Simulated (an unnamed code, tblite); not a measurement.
HgF2: GFN1-xTB, run from Python

These are simulated results from tblite 0.8.0, not measurements. The cell began as a measured structure and was relaxed with r2SCAN+rVV10 in plane waves (unnamed code). All runs are without spin polarisation.

Space group Fm-3m (No. 225), cubic; conventional cell a = 5.520 Å, 14.02 Å³ an atom. Hg has 8 F at 2.39 Å; F has 4 Hg at 2.39 Å.

tblite solves periodic systems at the zone centre alone, so the script builds a cluster of 2×2×2 conventional cells (96 atoms), which folds in a coarse mesh of k points.

Input script:

```python
import json
from ase import Atoms
from ase.build import make_supercell
from ase.units import Bohr, GPa, Hartree
from tblite.interface import Calculator

atoms = Atoms(['Hg', 'F', 'F'],
              cell=[[-0.0, 2.760095, 2.760095], [2.760095, -0.0, 2.760095], [2.760095, 2.760095, 0.0]],
              scaled_positions=[[0.0, -0.0, -0.0], [0.25, 0.25, 0.25], [0.75, 0.75, 0.75]],
              pbc=True)
cluster = make_supercell(atoms, [[-2, 2, 2], [2, -2, 2], [2, 2, -2]])
calc = Calculator('GFN1-xTB', cluster.numbers, cluster.positions / Bohr, lattice=cluster.cell[:] / Bohr, periodic=cluster.pbc)
calc.set('temperature', 0.02 / Hartree)
calc.set('max-iter', 150)
res = calc.singlepoint()
levels = res.get('orbital-energies') * Hartree
nv = round(res.get('orbital-occupations').sum() / 2)
cells = len(cluster) // len(atoms)
out = {'energy_per_cell': res.get('energy') * Hartree / cells, 'homo': levels[nv - 1], 'lumo': levels[nv],
       'stress': (-res.get('virial') * Hartree / cluster.get_volume() / GPa).tolist(), 'charges': res.get('charges')[:len(atoms)].tolist(), 'electrons': 2 * nv / cells}
json.dump(out, open('results.json', 'w'))
for key, value in out.items():
    print(key, value)
```

Command: `python run.py`.

The log:

```
------------------------------------------------------------
  cycle        total energy    energy error   density error
------------------------------------------------------------
      1     -356.4868065711  -3.5610012E+02   8.2967179E-01
      2     -359.0287824323  -2.5419759E+00   3.7608074E-01
      3     -359.0981932627  -6.9410830E-02   9.7102688E-02
      4     -359.1044461202  -6.2528575E-03   5.8858925E-03
      5     -359.1044337404   1.2379741E-05   1.7326938E-03
      6     -359.1044676401  -3.3899678E-05   7.8709482E-05
      7     -359.1044677654  -1.2529540E-07   1.0411358E-06
------------------------------------------------------------

energy_per_cell -305.3665717324939
homo -12.914607509783366
lumo -11.97712267208186
stress [[-12.511885156705835, 6.0740827401885695e-06, 6.074082738890811e-06], [6.0740827402447185e-06, -12.511885156705862, 6.074082761219119e-06], [6.074082738652941e-06, 6.074082761264454e-06, -12.511885156705917]]
charges [0.8097588298321077, -0.4048891374832164, -0.4048957108548361]
electrons 16.0
```

The cycle table is in hartree for the whole cluster, and the lines after it are in eV (the energy for one cell). The printed stress is in GPa and positive in compression, and the pressure is its mean diagonal.

GFN1-xTB gives a gap of 0.94 eV. On the same cell, plane-wave PBE (unnamed code, 8×8×8 k points and the special points) gives a gap of 0.94 eV and r2SCAN a gap of 1.50 eV; on shared hosts these took about 2 and 4.6 core-seconds on the 3-atom cell. Spin-orbit coupling, left out in all these runs, can cut or reorder the gap by tenths of an eV, up to about 1 eV with Pb or Bi. xTB was fitted to molecules, so gaps, charges and pressures of solids can be far off, and the gap also depends on the size of the cluster.

The same script was run on cells scaled at fixed shape and fractional coordinates:

```json
{"volume (Å³/atom)": "12.34", "energy (meV/atom)": "-116.8", "pressure (GPa, positive in compression)": "-9.39", "gap (eV)": "1.57"}
{"volume (Å³/atom)": "13.18", "energy (meV/atom)": "-62.5", "pressure (GPa, positive in compression)": "-11.21", "gap (eV)": "1.23"}
{"volume (Å³/atom)": "14.02", "energy (meV/atom)": "0.0", "pressure (GPa, positive in compression)": "-12.51", "gap (eV)": "0.94"}
{"volume (Å³/atom)": "14.86", "energy (meV/atom)": "68.2", "pressure (GPa, positive in compression)": "-13.43", "gap (eV)": "0.68"}
{"volume (Å³/atom)": "15.70", "energy (meV/atom)": "140.5", "pressure (GPa, positive in compression)": "-14.06", "gap (eV)": "0.45"}
```

The minimum lies beyond the smallest of these volumes.

xTB was fitted mostly to molecules, and a small cluster samples few k points, so gaps, pressures and kinks along a curve can be far from a solid's.

Spin-orbit coupling is left out; in compounds of Pb, Bi, Tl or Hg it can lower a gap by up to about 1 eV, split its edges or invert the bands.
